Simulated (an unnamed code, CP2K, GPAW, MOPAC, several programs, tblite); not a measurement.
# MgCdTe2: cheap methods against density-functional theory, part 2 of 2

Aim: run MgCdTe2 through methods of unlike cost and see what each gets.

Several programs; a static lattice, no spin polarisation. Earlier steps stand in the parts before.

## (6) PBE/SZV (small basis, CP2K 2026.2)

Input file run.inp:

```
&GLOBAL
 PROJECT run
 RUN_TYPE ENERGY_FORCE
 PRINT_LEVEL LOW
&END GLOBAL
&FORCE_EVAL
 METHOD QS
 STRESS_TENSOR ANALYTICAL
 &DFT
  BASIS_SET_FILE_NAME BASIS_MOLOPT
  POTENTIAL_FILE_NAME GTH_POTENTIALS
  &QS
   EXTRAPOLATION USE_GUESS
  &END QS
  &MGRID
   CUTOFF 700
   REL_CUTOFF 50
  &END MGRID
  &XC
   &XC_FUNCTIONAL PBE
   &END XC_FUNCTIONAL
  &END XC
  &KPOINTS
   SCHEME MONKHORST-PACK 5 5 5
   SYMMETRY F
   FULL_GRID F
  &END KPOINTS
  &SCF
   ADDED_MOS 10
   EPS_SCF 1e-6
   MAX_SCF 80
   &DIAGONALIZATION
   &END DIAGONALIZATION
   &MIXING
    METHOD BROYDEN_MIXING
    ALPHA 0.3
   &END MIXING
   &SMEAR
    METHOD FERMI_DIRAC
    ELECTRONIC_TEMPERATURE [K] 232
   &END SMEAR
   &PRINT
    &ITERATION_INFO
    &END ITERATION_INFO
   &END PRINT
  &END SCF
  &PRINT
   &BAND_STRUCTURE
    FILE_NAME bands.bs
    ADDED_MOS 6
    &KPOINT_SET
     UNITS B_VECTOR
     SPECIAL_POINT 0.00000000 0.00000000 0.00000000
     NPOINTS 0
    &END KPOINT_SET
    &KPOINT_SET
     UNITS B_VECTOR
     SPECIAL_POINT -0.50000000 -0.50000000 -0.50000000
     NPOINTS 0
    &END KPOINT_SET
    &KPOINT_SET
     UNITS B_VECTOR
     SPECIAL_POINT -0.50000000 -0.18765638 -0.81234362
     NPOINTS 0
    &END KPOINT_SET
    &KPOINT_SET
     UNITS B_VECTOR
     SPECIAL_POINT -0.18765638 0.18765638 -0.50000000
     NPOINTS 0
    &END KPOINT_SET
    &KPOINT_SET
     UNITS B_VECTOR
     SPECIAL_POINT 0.00000000 0.00000000 -0.50000000
     NPOINTS 0
    &END KPOINT_SET
    &KPOINT_SET
     UNITS B_VECTOR
     SPECIAL_POINT 0.00000000 0.34382819 -0.34382819
     NPOINTS 0
    &END KPOINT_SET
    &KPOINT_SET
     UNITS B_VECTOR
     SPECIAL_POINT -0.34382819 0.00000000 -0.65617181
     NPOINTS 0
    &END KPOINT_SET
    &KPOINT_SET
     UNITS B_VECTOR
     SPECIAL_POINT -0.50000000 0.00000000 -0.50000000
     NPOINTS 0
    &END KPOINT_SET
    &KPOINT_SET
     UNITS B_VECTOR
     SPECIAL_POINT 0.25000000 0.00000000 0.00000000
     NPOINTS 0
    &END KPOINT_SET
    &KPOINT_SET
     UNITS B_VECTOR
     SPECIAL_POINT 0.00000000 0.25000000 0.00000000
     NPOINTS 0
    &END KPOINT_SET
    &KPOINT_SET
     UNITS B_VECTOR
     SPECIAL_POINT 0.00000000 0.00000000 0.25000000
     NPOINTS 0
    &END KPOINT_SET
    &KPOINT_SET
     UNITS B_VECTOR
     SPECIAL_POINT 0.25000000 0.25000000 0.00000000
     NPOINTS 0
    &END KPOINT_SET
    &KPOINT_SET
     UNITS B_VECTOR
     SPECIAL_POINT 0.25000000 0.00000000 0.25000000
     NPOINTS 0
    &END KPOINT_SET
    &KPOINT_SET
     UNITS B_VECTOR
     SPECIAL_POINT 0.00000000 0.25000000 0.25000000
     NPOINTS 0
    &END KPOINT_SET
    &KPOINT_SET
     UNITS B_VECTOR
     SPECIAL_POINT 0.25000000 0.25000000 0.25000000
     NPOINTS 0
    &END KPOINT_SET
   &END BAND_STRUCTURE
  &END PRINT
 &END DFT
 &SUBSYS
  &CELL
   A 7.95865797 0.00000000 0.00000000
   B 6.62337202 4.41261598 0.00000000
   C 6.62337202 2.00427494 3.93116545
  &END CELL
  &COORD
   SCALED
   Mg 0.50083405 0.50083405 0.50083405
   Cd 0.99949828 0.99949828 0.99949828
   Te 0.87330587 0.87330587 0.87330587
   Te 0.37636279 0.37636279 0.37636279
  &END COORD
  &KIND Mg
   BASIS_SET SZV-MOLOPT-SR-GTH
   POTENTIAL GTH-PBE
  &END KIND
  &KIND Cd
   BASIS_SET SZV-MOLOPT-SR-GTH
   POTENTIAL GTH-PBE
  &END KIND
  &KIND Te
   BASIS_SET SZV-MOLOPT-SR-GTH
   POTENTIAL GTH-PBE
  &END KIND
 &END SUBSYS
 &PRINT
  &STRESS_TENSOR
  &END STRESS_TENSOR
  &FORCES
  &END FORCES
 &END PRINT
&END FORCE_EVAL
```

The run is started by

```console
> cp2k.psmp -i run.inp
```

Output, shortened:

```text
[...]
 CP2K| version string:                                       CP2K version 2026.2
[...]
                             - Atoms:                                          4
[...]
                             - Spherical basis functions:                     22
[...]
 Number of electrons:                                                         34
[...]
     1 NoMix/Diag. 0.30E+00     1.58897809      -125.8039176056 -1.26E+02
[...]
    14 Broy./Diag. 0.30E+00     0.00000066      -125.6358513009  6.11E-07
  *** SCF run converged in    14 steps ***
[...]
  Overlap energy of the core charge distribution:               0.00000000086403
  Self energy of the core charge distribution:               -255.52742461695820
  Core Hamiltonian energy:                                     75.20176259805243
  Hartree energy:                                              73.70144313615219
  Exchange-correlation energy:                                -19.01163241904502
  Electronic entropic energy:                                  -0.00000000000001
  Fermi energy:                                                 0.14230057619966
  Total energy:                                              -125.63585130093459
  Total energy (extrapolated to T->0):                       -125.63585130093459
[...]
 ENERGY| Total FORCE_EVAL ( QS ) energy [hartree]           -125.635854128225731
 FORCES| Atomic forces [hartree/bohr]
 FORCES|   Atom     x               y               z               |f|
 FORCES|      1 -3.17390185E-02 -9.60447995E-03 -5.88397163E-03   3.36783677E-02
 FORCES|      2 -6.82041229E-03 -2.06334021E-03 -1.26469366E-03   7.23704682E-03
 FORCES|      3 -3.78557661E-03 -1.14691737E-03 -7.02025498E-04   4.01731870E-03
 FORCES|      4 -1.88250570E-03 -5.68791715E-04 -3.48430875E-04   1.99718697E-03
 FORCES| Sum    -4.42275131E-02 -1.33835292E-02 -8.19912166E-03
 FORCES| Total atomic force                                       4.69299197E-02
[...]
```

Hardware: 2 threads of Arm Neoverse V1, shared host.

Gap 1.30 eV; pressure 3.3 GPa.

Further single points at scaled volumes (the reference cell, shape and fractional coordinates held; logs not shown):

| volume (Å³/atom) | energy (meV/atom, from the lowest) |
| --- | --- |
| 30.37 | 187.5 |
| 32.44 | 75.9 |
| 34.51 | 36.8 |
| 36.59 | 3.6 |
| 38.66 | 0.0 |

The lowest point lies at the end of the range, so no fit is made.

## (7) GLLB-SC (model potential, GPAW 26.7.0)

GLLB-SC adds a derivative discontinuity to the Kohn-Sham gap; it has no energy to relax with.

Input file run.py:

```python
import json
from ase import Atoms
from gpaw import GPAW, PW, FermiDirac

atoms = Atoms(['Mg', 'Cd', 'Te', 'Te'],
              cell=[[2.30511216, 1.33085713, 7.50036758], [-2.30511216, 1.33085713, 7.50036758], [0.0, -2.66171426, 7.50036758]],
              scaled_positions=[[0.500834055, 0.500834055, 0.500834055], [0.999498285, 0.999498285, 0.999498285], [0.873305873, 0.873305873, 0.873305873], [0.376362787, 0.376362787, 0.376362787]],
              pbc=True)
calc = GPAW(mode=PW(400), xc='GLLBSC', kpts={'size': (4, 4, 4), 'gamma': True},
            occupations=FermiDirac(0.02), maxiter=100, legacy_gpaw=True, txt='gpaw.txt')
atoms.calc = calc
res = {'energy': atoms.get_potential_energy(force_consistent=True)}
res['electrons'] = calc.get_number_of_electrons()
res['k'] = calc.get_ibz_k_points().tolist()
res['levels'] = [calc.get_eigenvalues(kpt=i).tolist() for i in range(len(res['k']))]
points = [[0.0, 0.0, 0.0], [-0.5, -0.5, -0.5], [-0.5, -0.187656, -0.812344], [-0.187656, 0.187656, -0.5], [0.0, 0.0, -0.5], [0.0, 0.343828, -0.343828], [-0.343828, 0.0, -0.656172], [-0.5, 0.0, -0.5]]
bands = calc.fixed_density(kpts=points, symmetry='off', nbands=round(res['electrons']) // 2 + 6, convergence={'bands': -2}, txt='bands.txt')
res['points'] = [bands.get_eigenvalues(kpt=i).tolist() for i in range(len(points))]
homo, lumo = bands.get_homo_lumo()
potential = calc.hamiltonian.xc.response.calculate_discontinuity_potential(homo, lumo)
res['discontinuity'] = bands.hamiltonian.xc.response.calculate_discontinuity(potential)
json.dump(res, open('results.json', 'w'))
print('free energy (eV):', round(res['energy'], 5))
```

The run is started by

```console
> python run.py
```

Output, shortened:

```text
[...]
  mode: {ecut: 400.0,
[...]
    cutoffs:
[...]
  Cutoff energy: 400.000 eV
[...]
  Total Charge: 0.000000
[...]
Number of atoms: 4
[...]
Number of bands in calculation: 25
Number of valence electrons: 34
[...]
iter:   1   -12.941482
[...]
iter:  20   -12.897440c  -7.66c -5.26c
Converged after 20 iterations.
Dipole moment: (0.000000, 0.000000, 37.188922) |e|*Ang
Energy contributions relative to reference atoms: (reference = -526962.627643)
Kinetic:        +74.152119
Potential:      -65.827537
External:        +0.000000
XC:             -19.767305
Entropy (-ST):   -0.000000
Local:           -1.454717
SIC:             +0.000000
--------------------------
Free energy:    -12.897440
Extrapolated:   -12.897440
GLLBSC response reference energy: 1.80169 eV (from HOMO)
[...]
 Kpt  Band  Eigenvalues  Occupancy
  0    15      1.80181    2.00000
  0    16      1.80181    2.00000
  0    17      3.43066    0.00000
  0    18      4.92078    0.00000
  1    15      1.25789    2.00000
  1    16      1.26018    2.00000
  1    17      4.93928    0.00000
  1    18      5.80542    0.00000
Fermi level: 2.48387
Gap: 1.629 eV
Transition (v -> c):
  (s=0, k=0, n=16, [0.00, 0.00, 0.00]) -> (s=0, k=0, n=17, [0.00, 0.00, 0.00])
No difference between direct/indirect transitions
free energy (eV): -12.89744
```

Kohn-Sham gap 1.63 eV; with the derivative discontinuity of 0.71 eV the gap is 2.33 eV.

## (8) r2SCAN (plane waves, the unnamed code)

Input file input.yaml:

```yaml
crystal:
  lattice:
    - [2.3051121648, 1.3308571289, 7.5003675814]
    - [-2.3051121648, 1.3308571289, 7.5003675814]
    - [0.0, -2.6617142578, 7.5003675814]
  atoms:
    - { symbol: Mg, position: [0.5008340549, 0.5008340549, 0.5008340549] }
    - { symbol: Cd, position: [0.999498285, 0.999498285, 0.999498285] }
    - { symbol: Te, position: [0.8733058734, 0.8733058734, 0.8733058734] }
    - { symbol: Te, position: [0.3763627867, 0.3763627867, 0.3763627867] }
kpoints:
  mp_grid: { grid: [6, 6, 6] }
  band_path:
    path:
      - [0.0, 0.0, 0.0]
      - [-0.5, -0.5, -0.5]
      - [-0.5, -0.1876563804, -0.8123436196]
      - [-0.1876563804, 0.1876563804, -0.5]
      - [0.0, 0.0, -0.5]
      - [0.0, 0.3438281902, -0.3438281902]
      - [-0.3438281902, 0.0, -0.6561718098]
      - [-0.5, 0.0, -0.5]
    npoints: 1
hamiltonian:
  xc: r2scan
scf:
  occupations: { method: fixed }
  n_extra_bands: 5
output:
  forces: true
  stress: true
  eigenvalues: true
```

The run is started by

```console
> dft run input.yaml --threads 2 --pin off --max-ram 2764MiB --backend cpu --events-out ev --progress --plain --runs-dir out
```

Output, shortened:

```text
Warning: RAYON_NUM_THREADS=2 ignored (pool sized by the plan → 2); use --threads N
[...]
scf.n_extra_bands = 5 over 31 filled bands (N_el = 62.0): the run solves 36 bands
[...]
Pseudopotentials: kind: paw
Pseudopotential: Mg, paw, valence charge 10, recommended cutoff 500 eV (meta_gga), Mg.paw
Pseudopotential: Cd, paw, valence charge 20, recommended cutoff 500 eV (meta_gga), Cd.paw
Pseudopotential: Te, paw, valence charge 16, recommended cutoff 500 eV (meta_gga), Te.paw
Functional definition: r2SCAN
[...]
Crystal: 4 atoms, lattice volume = 138.057 Å³
Basis set: ecut = 500 eV, 3579 PW (Γ), FFT grids on a1−a3, a2−a3, a3, exchange–correlation on 144×144×240 points (64 copies of the dense FFT grid, shifted against one another)
Bands: 36, of which v1, the nominal top of the filled ones, is band 31 counted from 1 (30 counted from 0)
Symmetry: 6 space group operations
[...]
SCF iter   1: F=—  HF=-24187.453446 eV  |F-HF|=—  |Δ(HF+E_count)|=         —  Δρ=4.44e-3  dr2=1.55e-2  dr2_τ=1.26e-2  ethr=1.77e-3  ⟨swp⟩=5.0  Hψ=3848  notcnv=0  defer=92
[...]
SCF iter   7: F=-24187.481280 eV  HF=-24187.481280 eV  |F-HF|=1.07e-8  |Δ(HF+E_count)|=   1.74e-7  Δρ=4.26e-6  dr2=3.37e-8  dr2_τ=1.17e-9  ethr=1.61e-10  ⟨swp⟩=12.3  Hψ=6216  notcnv=0
[...]
NSCF: frozen V_eff on 8 k-points
SCF converged after 7 iterations
Free energy (F): -24187.481280 eV
[...]
E sigma→0 (E₀):  -24187.481280 eV
Fermi energy:    5.494507 eV
[...]
--- Forces (eV/Å), atoms counted from 1 ---
  atom   1  Mg    -0.00000000    -0.00000000     0.00144273
  atom   2  Cd    -0.00000000    -0.00000000    -0.00104592
  atom   3  Te    -0.00000000    -0.00000000    -0.00106914
  atom   4  Te     0.00000000     0.00000000     0.00072409
[...]
--- Stress (GPa, compression-positive) ---
       -0.010626       0.000000      -0.000000
        0.000000      -0.010626       0.000000
       -0.000000       0.000000       0.011755
  P = ⅓ Tr σ = -0.0032 GPa (-0.032 kbar)
--- Band table (eV; the first three rows and the last of 32) ---
[...]
```

It took 21 s on 2 threads of Arm Neoverse V1, shared host; peak memory 0.72 GiB.

Gap 1.84 eV; pressure 0.0 GPa.

An earlier relaxation at this level, not shown, gives 34.51 Å³ an atom.

Further single points at scaled volumes (its own cell, shape and fractional coordinates held; logs not shown):

| volume (Å³/atom) | energy (meV/atom, from the lowest) |
| --- | --- |
| 32.44 | 16.8 |
| 33.48 | 4.0 |
| 34.51 | 0.0 |
| 35.55 | 3.6 |
| 36.59 | 13.6 |

A third-order Birch-Murnaghan fit gives V₀ = 34.51 Å³ an atom and B₀ = 39 GPa, with shape and fractional coordinates held.

## (9) All methods side by side

Run the same way but not shown above: PM7, PBE/DZVP, coarse PBE, PBE.

Gap and time are those of the single point on the reference cell; the volume comes from each method's relaxation, or else from its energy curve; the modulus is at fixed shape. Times are rough (shared host). GLLB-SC's gap includes its derivative discontinuity.

```csv
method,kind,gap (eV),volume (Å³/atom),B₀ (GPa),atoms computed,CPU time
PM6,semi-empirical,–,–,–,108,–
PM7,semi-empirical,6.53,–,–,108,–
GFN1-xTB (tblite),tight binding,0.54,32.99,45,108,–
GFN2-xTB (tblite),tight binding,1.60,35.43,34,108,–
PBE/DZVP,small basis,1.31,–,–,4,–
PBE/single-zeta,small basis,1.31,–,–,4,–
PBE/SZV,small basis,1.30,–,–,4,–
coarse PBE,low cutoff and mesh,1.23,–,–,4,2.4 s
GLLB-SC,model potential,2.33,–,–,4,–
PBE,plane waves,1.31,35.35,35,4,22 s
r2SCAN,plane waves,1.84,34.51,39,4,40 s
```

## (10) What came out

The summary covers parts 1 to 2.

```
                                               quantity                                                   value
                                                 r2SCAN                   gap 1.84 eV, 34.51 Å³/atom, B₀ 39 GPa
         gap: nearest and farthest of the other methods            GFN2-xTB (tblite) (-0.24 eV), PM7 (+4.69 eV)
      volume: nearest and farthest of the other methods  GFN2-xTB (tblite) (+2.6 %), GFN1-xTB (tblite) (-4.4 %)
bulk modulus: nearest and farthest of the other methods    GFN2-xTB (tblite) (-14 %), GFN1-xTB (tblite) (+16 %)
```

**Reading.** For the gap, of the 8 methods compared (full PBE left aside), GFN2-xTB (tblite) comes nearest to r2SCAN and PM7 is farthest. For the volume, of the 2 methods compared (full PBE left aside), GFN2-xTB (tblite) comes nearest to r2SCAN and GFN1-xTB (tblite) is farthest. For the bulk modulus, of the 2 methods compared (full PBE left aside), GFN2-xTB (tblite) comes nearest to r2SCAN and GFN1-xTB (tblite) is farthest. A minimal basis or a coarse cutoff and mesh shifts results by its own error, so closeness to r2SCAN can be chance. Cluster runs see only the k-points that fold onto the zone centre, so their gaps can miss the band edges. GLLB-SC is compared with its derivative discontinuity added. PM6 ended in an unphysical state and is left out of the comparison. No volume is given for PM7, PBE/DZVP, PBE/single-zeta, PBE/SZV, coarse PBE, which can hide a larger miss. r2SCAN is a yardstick, not the truth: it usually gives gaps below the measured ones. Spin-orbit coupling is left out throughout.
